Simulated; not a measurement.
# Pressure against volume: LaSb

```
La Sb
1.0
     0.00000    3.28119    3.28119
     3.28119    0.00000    3.28119
     3.28119    3.28119    0.00000
La Sb
1 1
Cartesian
  0.0000 0.0000 0.0000
  3.2812 3.2812 3.2812
```

Structure from Materials Project entry mp-1065 (possibly hypothetical), not relaxed further.

No spin–orbit coupling, which matters for the heavy atoms here.

All numbers are computed: DFT, r2SCAN, all-electron LAPW, scalar-relativistic; DFT, r2SCAN, PAW with the program's default frozen-core files, scalar-relativistic.

For LAPW: a Γ-centred 9×9×9 k mesh, Fermi–Dirac smearing of 0.05 eV, basis error target 0.25 meV/atom, no spin polarisation. PAW takes a cutoff of 500 eV at this cell (files made with PBE, cores remade for this functional). The runs share mesh, smearing and spin set-up. Plane-wave (PAW) pressures include the program's estimate of the Pulay term.

The cell above is scaled evenly, with fractional coordinates and shape held.

```json
{"V/V(cell)": "0.9405", "V (Å³/atom)": "33.224", "P, LAPW (GPa)": "3.87", "P, PAW (GPa)": "3.85"}
{"V/V(cell)": "0.9800", "V (Å³/atom)": "34.619", "P, LAPW (GPa)": "1.20", "P, PAW (GPa)": "1.18"}
{"V/V(cell)": "1.0000", "V (Å³/atom)": "35.326", "P, LAPW (GPa)": "0.04", "P, PAW (GPa)": "0.02"}
{"V/V(cell)": "1.0200", "V (Å³/atom)": "36.032", "P, LAPW (GPa)": "-1.01", "P, PAW (GPa)": "-1.03"}
{"V/V(cell)": "1.0600", "V (Å³/atom)": "37.446", "P, LAPW (GPa)": "-2.82", "P, PAW (GPa)": "-2.84"}
```

Q: What do Birch–Murnaghan fits to the pressures give?

A: LAPW: V0 = 35.35 Å³/atom, B0 = 55 GPa, B0′ = 4.0; PAW: V0 = 35.34 Å³/atom, B0 = 55 GPa, B0′ = 4.0.

PAW's V0 lies -0.03 % from the all-electron value and its B0 0.0 %. Symmetry fixes shape and coordinates here, so this is the relaxed modulus.

Timing: 10 timed runs behind this (inputs of 2 atoms) took 11 to 63 s of wall time each (median 28 s), on one thread of Arm Neoverse V1. Launch command: `dft run input.yaml --threads 1 --pin off --max-ram 2048MiB --backend cpu --events-out ev --progress --plain --runs-dir out`. The hosts were shared, so the times are rough. The program was a development build.
